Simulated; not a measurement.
# What is wrong with this input? (NbAs$_{2}$)

Someone meant to compute NbAs$_{2}$ with r2SCAN, plane waves and PAW and wrote this input.

```yaml
crystal:
  lattice:
    - [4.6785, -1.69115, 0.0]
    - [4.6785, 1.69115, 0.0]
    - [-3.83223, 0.0, 6.78449]
  atoms:
    - { symbol: Nb, position: [0.8444, 0.8444, 0.3044] }
    - { symbol: Nb, position: [0.1556, 0.1556, 0.6956] }
    - { symbol: As, position: [0.0729, 0.2069, 0.0257] }
    - { symbol: As, position: [0.7931, 0.9271, 0.9743] }
    - { symbol: As, position: [0.6068, 0.5828, 0.3928] }
    - { symbol: As, position: [0.4172, 0.3932, 0.6072] }
basis:
  ecutwfc: 500
kpoints:
  mp_grid: { grid: [12, 12, 6] }
hamiltonian:
  xc: pbe96
scf:
  occupations: { method: gaussian, width: 0.1 }
output:
  forces: true
  stress: true
  eigenvalues: true
```

Command:

```bash
dft run input.yaml --threads 1 --pin off --max-ram 2560MiB --backend cpu --events-out ev --progress --plain --runs-dir out
```

From the log:

```text
Error: YAML parse error: error: line 18 column 7: hamiltonian.xc: unknown variant `pbe96`, expected one of `lda`, `lda-pw`, `pw92`, `pbe`, `pbesol`, `rpbe`, `revpbe`, `blyp`, `pbe0`, `revpbe0`, `b3lyp`, `b3lyp5`, `hse06`, `wpbeh`, `hiss`, `lc_wpbe`, `cam_b3lyp`, `hf`, `r2scan`, `r2scanh`, `r2scan0`, `r2scan50`
  --> <input>:18:7
   |
16 |   mp_grid: { grid: [12, 12, 6] }
17 | hamiltonian:
18 |   xc: pbe96
   |       ^ hamiltonian.xc: unknown variant `pbe96`, expected one of `lda`, `lda-pw`, `pw92`, `pbe`, `pbesol`, `rpbe`, `revpbe`, `blyp`, `pbe0`, `revpbe0`, `b3lyp`, `b3lyp5`, `hse06`, `wpbeh`, `hiss`, `lc_wpbe`, `cam_b3lyp`, `hf`, `r2scan`, `r2scanh`, `r2scan0`, `r2scan50`
19 | scf:
20 |   occupations: { method: gaussian, width: 0.1 }
   |
```

Problem. Name the fault and the cure.

Solution. The fault is a functional's name that the program doesn't know. The name isn't in the program's list. The cure is a listed name.

Fix:

```diff
 hamiltonian:
-  xc: pbe96
+  xc: r2scan
```

Result of the mended run: a pressure of 3.38 GPa, a largest force of 1.097 eV/Å, no gap.

The mended run took 3.1 min on 1 thread of Intel(R) Xeon(R) Platinum 8375C CPU @ 2.90GHz (Ice Lake), with other jobs on the host, peak memory 1.6 GiB.